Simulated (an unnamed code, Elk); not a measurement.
LaP: Fourier components of the all-electron density

```yaml
crystal:
  lattice:
    - [0.00000, 3.01250, 3.01250]
    - [3.01250, 0.00000, 3.01250]
    - [3.01250, 3.01250, 0.00000]
  atoms:
    - { symbol: La, position: [0.00000, 0.00000, 0.00000] }
    - { symbol: P, position: [0.50000, 0.50000, 0.50000] }
```

Atoms are numbered in the order listed.

The cell is COD entry 1538844, as deposited and not checked against the literature; nothing was relaxed.

Spin–orbit coupling is left out, though it moves levels of the heavy atoms by tenths of an eV or more.

Computed with Elk 11.2.3 with local patches, DFT, PBE, all-electron APW+lo, Dirac cores, scalar-relativistic bands.

Settings: a Γ-centred 10×10×10 k mesh, Fermi–Dirac smearing of 0.0272 eV, R·Kmax = 8 on the mean sphere radius, lmax = 10, no spin polarisation; local orbitals for empty d or f shells were added to the species files; the unnamed code's LAPW agrees with Elk's plain run of this crystal in finding no gap (where the two part, Elk's levels and gaps are left out).

|F| is in electrons for the cell listed above (2 atoms), for atoms at rest (no thermal factor, no anomalous dispersion); h k l refer to that cell's reciprocal vectors, one member of each set of equal d and |F|.

```tsv
h k l	count	d (Å)	sin θ/λ (1/Å)	F modulus (e)
0 1 0	8	3.4785	0.144	?
0 1 1	6	3.0125	0.166	58.90
2 1 1	12	2.1302	0.235	52.59
0 1 2	24	1.8166	0.275	31.82
2 0 0	8	1.7393	0.287	48.57
0 2 2	6	1.5062	0.332	45.81
1 -2 0	24	1.3822	0.362	28.23
1 2 3	24	1.3472	0.371	43.48
2 3 3	24	1.2298	0.407	?
3 1 3	24	1.1595	0.431	25.86
0 3 0	8	1.1595	0.431	25.85
2 2 4	12	1.0651	0.469	?
```

(1) Fill in the row 2 3 3.

(2) Fill in the row 0 1 0.

(3) Fill in the row 2 2 4.

(4) What is F(000)?

## Answers

(1) |F| = 41.59 e.

(2) |F| = 36.96 e.

(3) |F| = 38.56 e.

(4) The number of electrons in the cell, 72.

Wall-clock times with 2 atoms in the input: unnamed code, 19 s on one thread of Arm Neoverse V1. The times give a sense of scale. The hosts were shared with other jobs. The unnamed code was a development build.
